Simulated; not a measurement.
YBC (P6_3/mmc), an elastic constant from a strain scan

These are results of an electronic-structure code, DFT PBE, scalar-relativistic, plane waves, PAW, not measurements. The runs took a 420 eV cutoff, a Γ-centred 18×18×6 mesh and Gaussian smearing (0.15 eV). No spin polarisation. Energies are free energies at this smearing, counted from the undisturbed cell; pressure is positive in compression.

Reference structure (relaxed at this level; it needn't be the usual structure):

```
Y B C
1.0
     3.01925    0.00000    0.00000
    -1.50962    2.61474    0.00000
     0.00000    0.00000    8.07844
Y B C
2 2 2
Direct
  0.00000 0.00000 0.00000
  0.00000 0.00000 0.50000
  0.66667 0.33333 0.25000
  0.33333 0.66667 0.75000
  0.66667 0.33333 0.75000
  0.33333 0.66667 0.25000
```

The cell is strained by ε times the Voigt pattern (0, 0, 0, 0, 1, 0) (xx, yy, zz, yz, xz, xy; engineering shear) with fractional coordinates fixed. The cell holds 6 atoms in V0 = 63.78 Å³. The stress column is τ = (1/V0) dE/dε, got from the stress tensor σ (compression positive) at each point as −det(1 + εP) σ : P(1 + εP)⁻¹, with P the pattern as a tensor.

| ε | ΔE (meV/atom) | τ (GPa) |
| --- | --- | --- |
| -0.0350 | 7.523 | -6.482 |
| -0.0300 | 5.528 | -5.554 |
| -0.0250 | 3.838 | -4.628 |
| -0.0200 | 2.457 | -3.702 |
| -0.0150 | 1.384 | -2.776 |
| -0.0100 | 0.615 | -1.851 |
| -0.0050 | 0.154 | -0.925 |
| 0.0000 | 0.000 | 0.000 |
| 0.0050 | 0.154 | 0.925 |
| 0.0100 | 0.615 | 1.851 |
| 0.0150 | 1.384 | 2.776 |
| 0.0200 | 2.457 | 3.702 |
| 0.0250 | 3.838 | 4.628 |
| 0.0300 | 5.528 | 5.554 |
| 0.0350 | 7.523 | 6.482 |
| 0.0400 | ? | ? |

Which combination of elastic constants does this scan measure, and how large is it?

For small ε, τ = τ0 + Kε with K = pᵀCp, which for this pattern is C55 in the Cartesian frame shown. The parabola through τ at ε = -0.0050, 0 and 0.0050 has slope K = 185 GPa at zero. The energies per cell, E = NΔE, of the same two points give K = 2[E(ε₊)/ε₊ − E(ε₋)/ε₋]/[(ε₊ − ε₋)V0] = 186 GPa, in agreement. These are clamped-ion values.

Predict the withheld row at ε = 0.0400 from the harmonic law, and compare.

ΔE = V0(τ0 ε + Kε²/2)/N = 9.821 meV/atom and τ = 7.40 GPa. The calculation gives 9.827 meV/atom and 7.41 GPa, a miss of 0.01 meV/atom at most, so the harmonic law still holds here.

In a metal these slopes depend on the k mesh and the smearing.

Cost: 9 runs of about 10 core-minutes in all, on Arm Neoverse N1 (shared hosts).